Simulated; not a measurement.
The system is TiTe2.

```
Te Ti
1.0
     3.77700    0.00000    0.00000
    -1.88850    3.27098    0.00000
     0.00000    0.00000    6.49800
Te Ti
2 1
Cartesian
  0.0000 2.1807 4.7903
  1.8885 1.0903 1.7077
  0.0000 0.0000 0.0000
```

- Program: an electronic-structure code
- Task: relaxation of cell and atoms
- Functional: PBE
- Potentials or basis: built-in PAW
- Cutoff: 420 eV (not typed: the program's choice for these potentials)
- k mesh: 8 × 8 × 4
- Occupations: fermi-dirac, width 0.05 eV
- Spin: no spin polarisation
- Hubbard terms: Ti d U = 6 eV

At the start: volume 26.76 Å³/atom.

Q: How do energy, volume and symmetry change on relaxing?

A: It ends after 13 steps and the volume is 35.62 Å³/atom (+33.1 %); space group P-3m1 (No. 164, to 0.05 Å).

The path:
```csv
step,energy change (eV),largest force (eV/Å),volume (Å³)
1,0.0000,0.2745,80.28
2,-0.2803,0.2843,90.44
3,-0.3241,0.2637,97.54
4,-0.3350,0.0306,97.99
5,-0.3377,0.0182,98.90
6,-0.3393,0.0194,100.41
7,-0.3393,0.0010,100.76
8,-0.3465,0.0013,100.76
9,-0.3481,0.0027,102.49
10,-0.3491,0.0081,105.01
11,-0.3492,0.0048,105.94
12,-0.3491,0.0030,106.85
13,-0.3499,0.0029,106.85
```

Final structure:
```
Te Ti
1.0
     4.04271    0.00000    0.00000
    -2.02135    3.50109    0.00000
     0.00000    0.00000    7.54890
Te Ti
2 1
Cartesian
  0.0000 2.3341 5.8920
  2.0214 1.1670 1.6569
  0.0000 0.0000 0.0000
```

Caveat: the volume moved by over 15 %; the plane-wave basis is chosen anew once the cell has moved, so the energies of steps on either side of that aren't comparable; this functional lacks dispersion, which binds the layers, so the pressure and a relaxed spacing across them are unreliable, and here the layers came unbound; the U is typed as a test and isn't derived for this compound.

Timing: the PBE+U cell relaxation behind this (3 atoms in its input) needed 39 s of wall time on 2 threads of Arm Neoverse V2, with a peak memory of 0.5 GiB. Command: `dft run input.yaml --threads 2 --pin off --max-ram 5632MiB --backend cpu --events-out ev --progress --plain --runs-dir out`. The host was shared, and the program was a development build.
